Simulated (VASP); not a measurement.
Crystal: TiZnO3.

```
CELL_PARAMETERS angstrom
2.56460 1.48067 4.69462
-2.56460 1.48067 4.69462
0.00000 -2.96135 4.69462
ATOMIC_POSITIONS crystal
Ti 0.14560 0.14560 0.14560
Ti 0.85440 0.85440 0.85440
Zn 0.36068 0.36068 0.36068
Zn 0.63932 0.63932 0.63932
O 0.43677 0.77646 0.05050
O 0.05050 0.43677 0.77646
O 0.77646 0.05050 0.43677
O 0.56323 0.22354 0.94950
O 0.22354 0.94950 0.56323
O 0.94950 0.56323 0.22354
```

The cell is a database's computed one.

- Program: VASP 6.6.1
- Task: relaxation of cell and atoms
- Functional: LDA
- Potentials or basis: VASP PAW LDA potentials, release 64 (Ti_sv, Zn, O)
- Cutoff: 600 eV
- k mesh: 6 × 6 × 6
- Occupations: gaussian, width 0.03 eV
- Spin: no spin polarisation

At the start: pressure -13.4 GPa; volume 10.70 Å³/atom.

How do energy, volume and symmetry change on relaxing?

Over 13 steps the energy falls by 33.5 meV/atom and the volume is 9.93 Å³/atom (-7.2 %); space group R-3 (No. 148, to 0.05 Å).

The path:
```
step  energy change (eV)  largest force (eV/Å)  pressure (GPa)  volume (Å³)
   1              0.0000                0.1308          -13.37       106.96
   2              0.0696                1.3066           18.23        93.73
   3             -0.2962                0.4993           -0.49       100.39
   4             -0.2963                0.5133           -0.16       100.26
   5             -0.3321                0.0673            0.32        99.16
   6             -0.3325                0.0439            0.31        99.27
   7             -0.3343                0.0255           -0.39        99.49
   8             -0.3343                0.0267           -0.47        99.51
   9             -0.3347                0.0375            0.23        99.23
  10             -0.3348                0.0173           -0.04        99.33
  11             -0.3348                0.0187           -0.02        99.33
  12             -0.3349                0.0112            0.05        99.29
  13             -0.3349                0.0095            0.00        99.28
```

Final structure:
```
Ti Zn O
1.0
     2.50940    1.44880    4.55133
    -2.50940    1.44880    4.55133
     0.00000   -2.89760    4.55133
Ti Zn O
2 2 6
Direct
  0.14643 0.14643 0.14643
  0.85357 0.85357 0.85357
  0.36042 0.36042 0.36042
  0.63958 0.63958 0.63958
  0.43829 0.77260 0.05061
  0.05061 0.43829 0.77260
  0.77260 0.05061 0.43829
  0.56171 0.22740 0.94939
  0.22740 0.94939 0.56171
  0.94939 0.56171 0.22740
```

Cost: the LDA cell relaxation behind this (10 atoms in its input) took 12 min of wall time on 4 MPI ranks of Intel Xeon Platinum 8259CL (Skylake/Cascade Lake). The command was `mpirun -np 4 vasp_std > vasp.out`. The host was shared, so the time is rough.
